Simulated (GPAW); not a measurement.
Runs of GPAW 26.7.0 on Cu. It takes space group Fm-3m (No. 225, cubic). Conventional cell: a = 3.615 Å, b = 3.615 Å, c = 3.615 Å, α = 90.00°, β = 90.00°, γ = 90.00°. Cu (site symmetry m-3m) is surrounded by 12 Cu at 2.56 Å. 

```tsv
task	level	potentials or basis	cell	eigensolver	optimizer	fmax	max steps	target pressure	gap on the mesh (eV)	pressure (GPa)	relaxed volume (Å³/atom)
relaxation of cell and atoms	BLYP+D3(BJ)	PAW data sets generated in the run's folder for this functional, pw	relaxed to -1 GPa	davidson	BFGS	0.02 eV/Å	40	-1 GPa	none	-1.0	-
relaxation of cell and atoms	revPBE+D3(BJ)	the program's PAW data sets (release 1.2.1) made for this functional, pw	relaxed to 5 GPa	-	BFGS	0.05 eV/Å	60	5 GPa	none	4.9	-
band structure	MS2	GPAW PAW data sets (gpaw-data 1.2.1), pw	as given	-	-	-	-	-	-	-6.5	-
relaxation of cell and atoms	PBEsol+D3(BJ)	PAW data sets generated in the run's folder for this functional, pw	relaxed	-	BFGS	0.01 eV/Å	60	-	none	-0.1	10.94
relaxation of cell and atoms	RPBE+D3(BJ)	the program's PAW data sets (release 1.2.1) made for this functional, pw	relaxed	-	BFGS	0.02 eV/Å	60	-	none	0.0	9.86
relaxation of cell and atoms	PBEsol+D4	PAW data sets generated in the run's folder for this functional, pw	relaxed to -2 GPa	-	FIRE	0.05 eV/Å	40	-2 GPa	none	-2.4	-
relaxation of cell and atoms	RPBE+D4	the program's PAW data sets (release 1.2.1) made for this functional, pw	relaxed to 10 GPa	-	BFGS	0.01 eV/Å	60	10 GPa	none	9.9	-
relaxation of cell and atoms	revPBE+D4	the program's PAW data sets (release 1.2.1) made for this functional, pw	relaxed	-	LBFGS	0.01 eV/Å	100	-	none	0.0	(b)
band structure	mBEEF	GPAW PAW data sets (gpaw-data 1.2.1), pw	as given	-	-	-	-	-	-	(a)	-
```

Alike in all rows: no spin polarisation; k mesh 13 × 13 × 13; cutoff (eV) 600; smearing fermi-dirac 0.05 eV.

Task: Estimate the missing entries.

Result: (a) -2.8; (b) 11.35.

Caveats: with this Cu data set, volumes or pressures lay over 1.5 % or 2 GPa off other programs in two to four cells of ten; the real-space grid changes only in steps as the cell moves (some runs); pairwise dispersion overbinds metals, which lowers pressure and volume (some runs); the PAW data sets were made with another functional, which shifts forces and pressure a little (some runs); the volume moved by over 15 % at a fixed basis, so the end points are rough (some runs); the volume moved by -17 % from the deposited cell, more than functionals usually miss (some runs).

A gap of «none» marks a metal or a gap under the smearing width.

Runs at the PBE level aren't shown here.

Time and hardware: 9 timed runs behind this took 33 to 92 s of wall time each (median 39 s), on one thread of AMD EPYC 7B13 (Zen 3) or Arm Neoverse V1. Of these: MS2 band structure, 33 s; BLYP+D3(BJ) cell relaxation, 35 s; mBEEF band structure, 39 s; revPBE+D4 cell relaxation, 41 s; RPBE+D4 cell relaxation, 41 s; PBEsol+D4 cell relaxation, 92 s. The times give a sense of scale, and aren't a controlled comparison. The hosts were shared, so the times are rough.
